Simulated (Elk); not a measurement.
# NiO in Elk: the effect of functional

NiO:

```
Ni O
1.0
     0.00000    2.08590    2.08590
     2.08590    0.00000    2.08590
     2.08590    2.08590    0.00000
Ni O
1 1
Direct
  0.00000 0.00000 0.00000
  0.50000 0.50000 0.50000
```

Alike in all runs:

```yaml
Program: Elk 11.2.3 (patched build)
Task: band structure
Potentials_or_basis: APW+lo
rgkmax: 8
k_mesh: 11 × 11 × 11
Occupations: fermi-dirac, width 0.05 eV
Spin: collinear spin, ferromagnetic start
Seed_fields_in_the_spheres: "[1.0, 0.0] a.u."
```

```tsv
functional	moment (μB)
LDA	0.29
PBE	?
TB-mBJ	2.00
```

Task: What does the run with functional PBE give?

Result: Moment 1.71 μB.

Caveats: no other magnetic states were tried; some core charge leaks from the spheres; the moments came out against the seed fields (some runs); their overall sign has no meaning (some runs); a cell with one magnetic atom can't hold antiferromagnetic order, which such compounds often take (some runs).

Timing: 3 timed runs behind this (inputs of 2 atoms) needed 70 s to 4.7 min of wall time each, on 4 threads of Intel Xeon Platinum 8488C (Sapphire Rapids). The hosts were shared with other jobs.
